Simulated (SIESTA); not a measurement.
NbP2 under changes of volume

One of the cells (16.530 Å³/atom); the others are scaled copies at fixed shape and fractional positions:

```xyz
6
Lattice="4.4734 -1.6628 0.0000 4.4734 1.6628 0.0000 -3.7066 0.0000 6.6668" Properties=species:S:1:pos:R:3 pbc="T T T"
Nb    0.6845    0.0000    1.3411
Nb    4.5557    0.0000    5.3256
P     6.0043    0.0000    3.1574
P    -0.7641    0.0000    3.5093
P     3.2379    0.0000    0.6566
P     2.0023    0.0000    6.0102
```

The cell comes from a database or a generator and needn't be the stable form of this composition.

```yaml
Program: SIESTA 5.4.2
Functional: PBEsol
Potentials_or_basis: PseudoDojo 0.4 standard (PBEsol files)
Basis: DZP (energy shift 0.003 Ry; two zetas on semicore shells)
Grid_cutoff: 800 Ry
Energy_shift: 0.003 Ry
k_mesh: 9 × 9 × 4
Occupations: fermi-dirac, width 0.05 eV
Spin: no spin polarisation
```

```csv
volume (Å³/atom),energy over the lowest point (meV/atom),pressure (GPa),largest force (eV/Å)
15.234,13.07,7.3,0.499
15.558,2.62,3.2,0.438
15.882,0.00,-0.5,0.425
16.530,15.20,-6.8,0.406
16.854,?,?,?
17.178,53.20,-11.8,0.390
```

Task: What does the run at 16.854 Å³/atom give?

Result: Energy over the lowest point 31.65 meV/atom; pressure -9.4 GPa; largest force 0.397 eV/Å.

Worked out: A Birch-Murnaghan fit of order 3 (a polynomial in V^(-2/3)) to the other rows has its minimum at 15.83 Å³/atom with B0 = V·E''(V) = 173 GPa and B' = 4.3 at fixed shape and positions, which overstates the stiffness. It gives 31.64 meV/atom at 16.854 Å³/atom, against the run's 31.65, and -dE/dV = -9.4 GPa, against -9.4.

Energies are extrapolated to zero smearing.

Caveats: the basis of atomic orbitals isn't converged, which shifts pressures, moduli and gaps.

Time and hardware: 6 timed runs behind this (PBEsol single point; inputs of 6 atoms) needed 4.5 to 5.7 min of wall time each (median 5 min), on one thread of Arm Neoverse V1. Launch command of the longest: `siesta NbP2.fdf > NbP2.out 2>&1`. The hosts were shared with other jobs, which can slow a run.
